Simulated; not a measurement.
**MgZn7O8, one structure, two calculations**

Cell: a computed structure from the Materials Project (it need not be an observed phase), taken as it stands.

Space group P3m1 (No. 156); a = 6.4904, c = 5.2022 Å, γ = 120.00°.

| site | Wyckoff | site symmetry | x | y | z |
| --- | --- | --- | --- | --- | --- |
| Mg | 1a | 3m. | 0.0000 | 0.0000 | 0.4994 |
| Zn2 | 3d | .m. | 0.4992 | 0.9984 | 0.4976 |
| Zn3 | 3d | .m. | 0.1667 | 0.8333 | 0.0003 |
| Zn8 | 1c | 3m. | 0.6667 | 0.3333 | 0.9983 |
| O9 | 1a | 3m. | 0.0000 | 0.0000 | 0.8787 |
| O10 | 1c | 3m. | 0.6667 | 0.3333 | 0.3801 |
| O11 | 3d | .m. | 0.0004 | 0.5002 | 0.8796 |
| O14 | 3d | .m. | 0.1657 | 0.8343 | 0.3810 |

One atom of each set is listed.

First run. All values are calculated (DFT, PBE, plane waves and PAW, scalar-relativistic, 420 eV cutoff, Γ-centred 4×4×5 k-points, Fermi–Dirac smearing 0.02 eV), not measured.

| site | V_zz (10²¹ V/m²) | η |
| --- | --- | --- |
| Mg | 0.26 | 0.00 |
| Zn2 | 0.84 | 0.68 |
| Zn3 | 0.33 | 0.10 |
| Zn8 | 0.60 | 0.00 |
| O9 | -3.51 | 0.00 |
| O10 | -0.28 | 0.00 |
| O11 | -0.26 | 0.00 |
| O14 | -3.42 | 0.13 |

Second run. The same atoms and settings, except that the cutoff is 300 eV.

(1) What does the second run give?

Answers

(1) 

| site | V_zz | η | change of V_zz |
| --- | --- | --- | --- |
| Mg | 0.24 | 0.00 | -0.02 |
| Zn2 | 0.82 | 0.70 | -0.02 |
| Zn3 | 0.33 | 0.02 | 0.00 |
| Zn8 | 0.58 | 0.00 | -0.02 |
| O9 | -3.25 | 0.00 | +0.26 |
| O10 | -0.25 | 0.00 | +0.03 |
| O11 | -0.22 | 0.03 | +0.04 |
| O14 | -3.22 | 0.12 | +0.20 |

The largest change of V_zz is on O9, from -3.51 to -3.25. In per cent, |V_zz| changes by -5 to -3 on Zn, -7 to -6 on O (all sites that start above 0.5).

For the first run: At this cell the PBE pressure is 5 GPa, so with PBE the cell would grow if it were relaxed. The entry's cell may itself be off.

Time and hardware: of two timed runs behind this (inputs of 16 atoms), the shorter took 13 s of wall time and the longer 18 s, on one thread of Intel Xeon 6975P-C (Granite Rapids). Launch command: `dft run input.yaml --threads 1 --pin off --max-ram 2560MiB --backend cpu --events-out ev --progress --plain --runs-dir out`. The hosts were shared with other jobs. The program was a development build.
